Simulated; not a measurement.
Runs of the program on CuO. It takes space group Cccm (No. 66, orthorhombic). The conventional cell has a = 3.982 Å, b = 4.307 Å, c = 5.156 Å, α = 90.00°, β = 90.00°, γ = 90.00°. Around Cu (site symmetry 2/m) lie 4 O at 1.95 Å. Around O (site symmetry 222) lie 4 Cu at 1.95 Å. Measurements of this composition are mostly on another form, of space group No. 15.

```tsv
level	U	hubbard projectors	double counting	gap on the mesh (eV)	pressure (GPa)	relaxed volume (Å³/atom)
PBEsol+U	Cu d U = 4 eV	ortho-atomic (the default)	fll (the default)	none	0.0	10.80
PBEsol+U	Cu d U = 6 eV	ortho-atomic (the default)	fll (the default)	none	0.0	10.89
PBEsol+U	Cu d U = 2 eV	ortho-atomic (the default)	fll (the default)	none	0.0	10.73
PBEsol+U	Cu d U = 8 eV	ortho-atomic (the default)	fll (the default)	none	0.0	10.99
PBEsol+U	Cu d U = 5 eV	ortho-atomic (the default)	fll (the default)	none	0.0	10.84
PBEsol	-	-	-	none	0.0	(b)
PBEsol+U	Cu d U = 3 eV	ortho-atomic (the default)	fll (the default)	none	0.0	(a)
PBEsol+U	Cu d U = 1 eV	ortho-atomic (the default)	fll (the default)	none	0.0	10.69
```

Alike in all rows: task relaxation of cell and atoms; potentials or basis built-in PAW; no spin polarisation; cell relaxed; k mesh 9 × 9 × 5; cutoff (eV) 420; smearing fermi-dirac 0.05 eV.

Estimate the missing entries.

(a) 10.76; (b) 10.67.

Caveats: the plane-wave basis is chosen anew once the cell has moved, so the energies of steps on either side of that aren't comparable; the run has no spin polarisation; the PAW data sets come from PBE, with cores solved anew for the run's functional, which leaves a small shift of forces and pressure; U without spin polarisation on a metal has little footing (some runs); semilocal functionals often make such compounds metallic where correlation or magnetic order opens a gap, which also shifts bond lengths (some runs).

A gap of «none» marks a metal or a gap under the smearing width.

Wall-clock times with 4 atoms in the input: PBEsol cell relaxation, 89 s; PBEsol+U cell relaxation (7 runs), 1.9 to 2.2 min each. They ran on 2 threads of Intel Xeon at 2.5 GHz (Skylake/Cascade Lake). Launch command: `dft run input.yaml --threads 2 --pin off --max-ram 5632MiB --backend cpu --events-out ev --progress --plain --runs-dir out`. This isn't a like-for-like benchmark. The hosts were shared, so the times are rough. The program was a development build.
